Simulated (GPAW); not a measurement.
HfTe2:

```
CELL_PARAMETERS angstrom
3.99240 0.00000 0.00000
-1.99620 3.45752 0.00000
0.00000 0.00000 7.03236
ATOMIC_POSITIONS crystal
Hf 0.00000 0.00000 0.00000
Te 0.66667 0.33333 0.75270
Te 0.33333 0.66667 0.24730
```

The cell is a database's computed one.

Program: GPAW 26.7.0. Alike in all runs: cell as given; cutoff (eV) 600.

Question: Order these runs on this cell by their pressure, lowest first.
A. level PBEsol; potentials or basis PAW data sets generated in the run's folder for this functional, pw; spin SOC, no magnetisation; k mesh 6 × 6 × 3; smearing fermi-dirac 0.05 eV; band path GMKGALHA,LM,KH; band points 80; spin axis theta (degrees) 0; spin axis phi (degrees) 0; soc after scf second variation
B. level RPBE; potentials or basis the program's PAW data sets (release 1.2.1) made for this functional, pw; spin off; k mesh 8 × 8 × 4; smearing fermi-dirac 0.05 eV; band path GMKGALHA,LM,KH; band points 100
C. level PBE; potentials or basis GPAW PAW data sets (gpaw-data 1.2.1), pw; spin off; k mesh 8 × 8 × 4; smearing gaussian 0.02 eV

Answer: A (-2.2 GPa), C (0.5 GPa), B (2.3 GPa).

Caveats: this functional lacks dispersion, which binds the layers, so the pressure and a relaxed spacing across them are unreliable; spin-orbit coupling was added after a scalar SCF, so levels and gaps hold it while energy, forces, pressure and moments don't (some runs).

Wall times with 3 atoms in the input: PBE single point, 44 s; PBEsol band structure, 1.9 min; RPBE band structure, 2.5 min. They ran on one thread of Arm Neoverse V2. Each time covers all that its run computed. The hosts were shared with other jobs, which can slow a run.
